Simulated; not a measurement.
AlBW:

```
CELL_PARAMETERS angstrom
1.60298 -6.95870 0.00000
1.60298 6.95870 0.00000
0.00000 0.00000 3.10445
ATOMIC_POSITIONS crystal
W 0.90958 0.09042 0.25000
W 0.09042 0.90958 0.75000
Al 0.30014 0.69986 0.75000
Al 0.69986 0.30014 0.25000
B 0.46548 0.53452 0.75000
B 0.53452 0.46548 0.25000
```

The cell comes from a database or a generator and needn't be the stable form of this composition.

| Property | Result |
| --- | --- |
| Program | unnamed code |
| Task | relaxation of cell and atoms |
| Functional | LDA |
| Potentials or basis | all-electron LAPW, scalar-relativistic |
| Basis error allowed | 0.002 eV/atom |
| k mesh | 7 × 7 × 7 |
| Occupations | fermi-dirac, width 0.05 eV |
| Spin | no spin polarisation |

At the start: volume 11.54 Å³/atom.

Problem. Where does the relaxation end?

Solution. Over 7 steps the energy falls by 6.6 meV/atom and the volume is 11.24 Å³/atom (-2.6 %); space group Cmcm (No. 63, to 0.05 Å).

Step by step:
```
step  energy change (eV)  largest force (eV/Å)  volume (Å³)
   1              0.0000                0.1500        69.26
   2             -0.0331                0.1023        66.80
   3             -0.0391                0.0757        67.49
   4             -0.0394                0.0327        67.49
   5             -0.0395                0.0020        67.46
   6             -0.0395                0.0012        67.46
   7             -0.0395                0.0012        67.46
```

Final structure:
```yaml
crystal:
  lattice:
    - [1.58584, -6.91961, 0.00000]
    - [1.58584, 6.91961, 0.00000]
    - [0.00000, 0.00000, 3.07398]
  atoms:
    - { symbol: W, position: [0.90955, 0.09045, 0.25000] }
    - { symbol: W, position: [0.09045, 0.90955, 0.75000] }
    - { symbol: Al, position: [0.30020, 0.69980, 0.75000] }
    - { symbol: Al, position: [0.69980, 0.30020, 0.25000] }
    - { symbol: B, position: [0.46594, 0.53406, 0.75000] }
    - { symbol: B, position: [0.53406, 0.46594, 0.25000] }
```

Caveat: the k mesh is thin for a metal, which can move the energy by tens of meV per atom.

The LDA cell relaxation behind this (6 atoms in its input) took 3.2 min of wall time on 4 threads of Intel Xeon at 2.5 GHz (Skylake/Cascade Lake), with a peak memory of 0.94 GiB. The command was `dft run input.yaml --threads 4 --pin off --max-ram 12288MiB --backend cpu --events-out ev --progress --plain --runs-dir out`. The host was shared, and the program was a development build.
